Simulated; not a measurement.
Crystal: TiSi.

```
CELL_PARAMETERS angstrom
1.81618 -2.11762 0.00000
1.81618 2.11762 0.00000
0.00000 0.00000 3.80393
ATOMIC_POSITIONS crystal
Ti 0.50000 0.50000 0.00000
Si 0.00000 0.00000 0.50000
```

The cell comes from a database or a generator and needn't be the stable form of this composition.

```yaml
Program: an electronic-structure code
Task: relaxation of cell and atoms
Functional: PBE
Dispersion: D4
Potentials_or_basis: built-in PAW
Cutoff: "420 eV (not typed: the program's choice for these potentials)"
k_mesh: 10 × 10 × 7
Occupations: fermi-dirac, width 0.05 eV
Spin: no spin polarisation
```

At the start: volume 14.63 Å³/atom.

Q: How do energy, volume and symmetry change on relaxing?

A: It ends after 6 steps and the volume is 14.20 Å³/atom (-2.9 %); space group Cmmm (No. 65, to 0.05 Å).

The path:
```
step  energy change (eV)  largest force (eV/Å)  volume (Å³)
   1              0.0000                0.0000        29.26
   2             -0.0099                0.0000        28.29
   3             -0.0104                0.0000        28.42
   4             -0.0105                0.0000        28.42
   5             -0.0105                0.0000        28.40
   6             -0.0104                0.0000        28.40
```

Final structure:
```
Ti Si
1.0
     1.79853   -2.07881    0.00000
     1.79853    2.07881    0.00000
     0.00000    0.00000    3.79858
Ti Si
1 1
Direct
  0.50000 0.50000 0.00000
  0.00000 0.00000 0.50000
```

Caveat: the plane-wave basis is chosen anew once the cell has moved, so the energies of steps on either side of that aren't comparable; pairwise dispersion overbinds metals, which lowers pressure and volume.

The PBE+D4 cell relaxation behind this (2 atoms in its input) took 8.6 s of wall time on 2 threads of Arm Neoverse V2, with a peak memory of 0.34 GiB. Command: `dft run input.yaml --threads 2 --pin off --max-ram 5632MiB --backend cpu --events-out ev --progress --plain --runs-dir out`. The host was shared, so the time is rough. The program was a development build.
